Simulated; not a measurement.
**Run on RbGdS2 (R-3m) — U = 2 eV on Gd f**

Level of theory: DFT, PBE+U, PAW with the program's default frozen-core files, scalar-relativistic.

Command: `dft run input.yaml --threads 2 --pin off --max-ram 6144MiB --backend cpu --events-out ev --progress --plain --runs-dir out`

```yaml
crystal:
  lattice:
    - [2.055, 1.1864548032, 7.6333333333]
    - [-2.055, 1.1864548032, 7.6333333333]
    - [0.0, -2.3729096064, 7.6333333333]
  atoms:
    - { symbol: Rb, position: [0.0, 0.0, 0.0] }
    - { symbol: Gd, position: [0.5, 0.5, 0.5], spin: 7.0 }
    - { symbol: S, position: [0.232, 0.232, 0.232] }
    - { symbol: S, position: [0.768, 0.768, 0.768] }
magnetization:
  spin_polarized: true
kpoints:
  mp_grid: { grid: [8, 8, 8] }
scf:
  occupations: { method: fermi_dirac, width: 0.1 }
hamiltonian:
  xc: pbe
  pseudopotentials: { kind: paw }
  hubbard: { sites: [{ species: Gd, l: f, u_eff: 2 }] }
output:
  forces: true
  stress: true
  eigenvalues: true
  hubbard: { sites: [{ species: Gd, l: f }] }
  populations: true
```

The program prints:

```
basis.fft_grid_basis auto: the FFT boxes are laid along the combinations [[1, 0, -1], [0, 1, -1], [0, 0, 1]] of the cell's own vectors, 4.110, 4.110 and 7.994 Å long. The dense box has 30×30×54 points. Along the cell's own vectors, as sized, it would have 54×54×54, 3.24 times as many. Of the 12 symmetry operations that the crystal satisfies within crystal.symmetry.tolerance (time reversal apart; o …
Rb: projections on atomic orbitals take those of the free atom [Ar 3d10] 4s2 4p6 5s1, of charge +0.00 (hamiltonian.pseudopotentials.projection_atoms); the dataset's partial waves leave at most 2.5e-6 of an orbital's norm unspanned inside its sphere
Gd: projections on atomic orbitals take those of the free atom [Kr 4d10] 4f7 5s2 5p6 5d1 6s2, of charge +0.00 (hamiltonian.pseudopotentials.projection_atoms); the dataset's partial waves leave at most 2.5e-4 of an orbital's norm unspanned inside its sphere
S: projections on atomic orbitals take those of the free atom [Ne] 3s2 3p4, of charge +0.00 (hamiltonian.pseudopotentials.projection_atoms); the dataset's partial waves leave at most 1.6e-7 of an orbital's norm unspanned inside its sphere
Engine: dft
Pseudopotentials: kind: paw
Pseudopotential: Rb, paw, valence charge 9, recommended cutoff 420 eV (normal), Rb.paw
Pseudopotential: Gd, paw, valence charge 18, recommended cutoff 420 eV (normal), Gd.paw
Pseudopotential: S, paw, valence charge 6, recommended cutoff 420 eV (normal), S.paw
Functional definition: PBE
  parameter kappa = 0.804
  parameter beta = 0.06672455060314922
  exchange = pbe_x(kappa = kappa, mu = beta*pi^2/3)
  correlation = pbe_c(beta = beta)
Crystal: 4 atoms, lattice volume = 111.668 Å³
Basis set: ecut = 420 eV, 2197 PW (Γ), FFT grids on a1−a3, a2−a3, a3, exchange–correlation on 60×60×108 points (8 copies of the dense FFT grid, shifted against one another)
Bands: 28, of which v1, the nominal top of the filled ones, is band 20 counted from 1 (19 counted from 0)
Symmetry: 12 space group operations
Space group: R-3m (ITA 166), of the structure as read, at distance tolerance 4.8e-5 Å
Magnetic group: BNS 166.97 (UNI 1327), of the structure as read, at distance tolerance 4.8e-5 Å
k-points: 65 of 512
Non-local potential: Rb, projectors of the file, l = 0: 3, l = 1: 2, l = 2: 2
Non-local potential: Gd, projectors of the file, l = 0: 3, l = 1: 2, l = 2: 2, l = 3: 3
Non-local potential: S, projectors of the file, l = 0: 2, l = 1: 2, l = 2: 2
PAW form: soft (Blöchl's): semilocal exchange-correlation on the pseudo side does not see the compensation charge
PAW one-centre angular grid: Rb, 110 points (default); XC on 64 Gauss nodes
PAW one-centre angular grid: Gd, 590 points (default); XC on 64 Gauss nodes
PAW one-centre angular grid: S, 110 points (default); XC on 64 Gauss nodes
Initial density: superposition of atomic densities (chi_scale 0.1, normalization cell, long waves kept (reshape's long-wave potential 0.08 eV rms))
Starting moments: Σ|m| = 7 μB on 1 of 4 sites
Initial wavefunctions: pseudopotential atomic-orbital guess
Functional: x = pbe(κ = 0.804, μ = 0.2195149727645171), c = pbe(β = 0.06672455060314922)
iter 1 solved again at ethr=1.78e-3 eV; its pass at ethr=3.10e-3 eV (dr2=6.93e-1 eV) is discarded
SCF iter   1: F=—  HF=-14410.715040 eV  |F-HF|=—  |Δ(HF+E_count)|=         —  Δρ=2.00e-2 (↑2.00e-2 ↓1.80e-2)  dr2=6.95e-1  dr2_m=2.19e-1  M=6.990 μB ∫|m|=6.992 μB  β_m=0.30  ethr=1.78e-3  ⟨swp⟩=1.0  Hψ=20873  notcnv=0
Mixer restart at iter 1: flushing history
[...]
  E_paw        = -10267.310222  (= ΣΔE_a)
  E_vpaw       = -149.636836  (= ΣTr[D̂ρ^β])
  E_aug_tail   = 0.000003  (compensation charges beyond the density's cutoff)
  E_ewald      = -2704.948094
  E_smearing   = -0.000006  (= −TS)
  E_closure    = 0.000000  (closes the sum)
  Σ components = -14411.061420   (vs F -14411.061420, Δ=0.00e0)
--- Forces (eV/Å), atoms counted from 1 ---
  atom   1  Rb    -0.00000000     0.00000000    -0.00000000
  atom   2  Gd     0.00000000     0.00000000     0.00000000
  atom   3  S      0.00000000     0.00000000    -0.09028202
  atom   4  S      0.00000000    -0.00000000     0.09028202
  max |Σ_I F_I| component: 2.45e-31 eV/Å
--- Stress (GPa, compression-positive) ---
        0.570203       0.000000       0.000000
        0.000000       0.570203       0.000000
        0.000000      -0.000000       0.550856
  P = ⅓ Tr σ = 0.5638 GPa (5.638 kbar)
--- Band table (eV; the first three rows and the last of 130) ---
  k-point 0 ↑: bands = ["-37.5995", "-19.3841", "-15.0513", "-14.8888", "-14.8888", "-4.8389", "-4.5720", "-3.3403", "-3.3403", "-2.9246", "1.7711", "1.7711", "1.7962", "1.8138", "1.8205", "1.8205", "1.8647", "3.5790", "4.7117", "4.7117", "6.2514", "6.4763", "6.4763", "9.6606", "9.6606", "9.7665", "9.9835", "11.7518"]
  k-point 1 ↑: bands = ["-37.5984", "-19.3779", "-15.0440", "-14.9199", "-14.8951", "-4.7715", "-4.5380", "-3.3918", "-3.3582", "-2.9848", "1.7741", "1.7769", "1.7993", "1.8116", "1.8167", "1.8198", "1.8559", "3.7615", "4.6221", "4.7789", "5.8588", "6.2478", "6.2881", "9.5433", "9.9736", "10.0158", "10.5078", "11.4932"]
  k-point 2 ↑: bands = ["-37.5957", "-19.3630", "-15.0273", "-14.9924", "-14.9102", "-4.6192", "-4.4723", "-3.4816", "-3.4009", "-3.1159", "1.7893", "1.7902", "1.7949", "1.8053", "1.8186", "1.8253", "1.8375", "4.0754", "4.4629", "4.9135", "4.9912", "5.9577", "6.1154", "9.2446", "10.5960", "10.5987", "11.0111", "11.9802"]
  k-point 64 ↓: bands = ["-34.5297", "-19.3846", "-12.8766", "-12.6504", "-12.6504", "-5.0843", "-4.0539", "-3.3404", "-3.3404", "-3.1396", "4.1248", "4.8939", "4.8939", "5.2457", "6.1062", "6.1062", "8.9595", "9.0529", "9.0529", "9.1467", "9.1770", "9.2838", "9.2838", "10.4075", "10.4075", "10.5155", "10.9423", "11.9514"]
Occupation matrices written to <dir>
--- Löwdin populations: 4 sites ---
  site symbol       q [e]    m [muB]
     0     Rb      8.2415    -0.0010
     1     Gd     17.3433     7.0409
     2      S      6.6477    -0.0230
     3      S      6.6477    -0.0230
  spilling = 0.003069 (of n_electrons = 39.000000)
--- Occupation matrices: 1 shell (run DFT+U table (all-electron-ortho-atomic); ε = 3.85e-4) ---
  Gd1 f_4F: site group D3d (-3m)
  Gd1 f_4F up     Tr n = 6.9966  λ = 0.999 0.999 0.999 1.000 1.000 1.000 1.000  [7× z3 0.14 (T1u 0.43) Eu(0.57)]
  Gd1 f_4F dn     Tr n = 0.0769  λ = 0.000 0.005 0.005 0.007 0.017 0.017 0.024  [z3 0.59 (A2u 1.00) A2u(1.00) | 2× xz2 0.44 (T2u 1.00) Eu(1.00) | x(x2-3y2) 1.00 (T2u 1.00) A1u(1.00) | 2× z(x2-y2) 0.44 (T1u 1.00) Eu(1.00) | y(3x2-y2) 0.59 (T1u 1.00) A2u(1.00)]
  Tr n, λ and their labels are of the run-group-symmetrised matrices; stabiliser: 12 of 24 elements of G0×{1,Θ} (closed), max defect 1.9e-15 at τ = 8.2e-5
```

populations.tsv:

```
# site	symbol	l	j	q_up	q_dn
# orbitals = lowdin
# n_electrons = 39.000000
# spilling = 0.003069
# projection_atom_Rb: [Ar 3d10] 4s2 4p6 5s1
# projection_atom_Gd: [Kr 4d10] 4f7 5s2 5p6 5d1 6s2
# projection_atom_S: [Ne] 3s2 3p4
0	Rb	0_4S	-	0.983197	0.983056
0	Rb	0_5S	-	0.148214	0.149341
0	Rb	1_4P	-	2.988857	2.988885
1	Gd	0_5S	-	0.989069	0.991014
1	Gd	0_6S	-	0.237274	0.223020
1	Gd	1_5P	-	2.996130	2.993707
1	Gd	2_5D	-	0.972444	0.855629
1	Gd	3_4F	-	6.997169	0.087852
2	S	0_3S	-	0.860445	0.860530
2	S	1_3P	-	2.451896	2.474860
3	S	0_3S	-	0.860445	0.860530
3	S	1_3P	-	2.451896	2.474860
```

Site moments (μB): Rb1 0.00, Gd2 6.95, S3 -0.02, S4 -0.02. Cell moment 7.00 μB.

The magnetic group in the log treats spin as a scalar label, without spin–orbit coupling.

Spin–orbit coupling is left out although heavy atoms are present. With open f shells a run can end in a state that isn't the lowest. These are results for the start and cell typed. The real compound can order otherwise, in a larger cell, or not at all, since semilocal functionals without spin fluctuations often overstate magnetism; near a collapse of the moment, mesh and smearing move it by tens of per cent.

It took 9.6 s on 2 threads of Intel(R) Xeon(R) 6975P-C (Granite Rapids), on a shared host, peak memory 0.82 GiB.
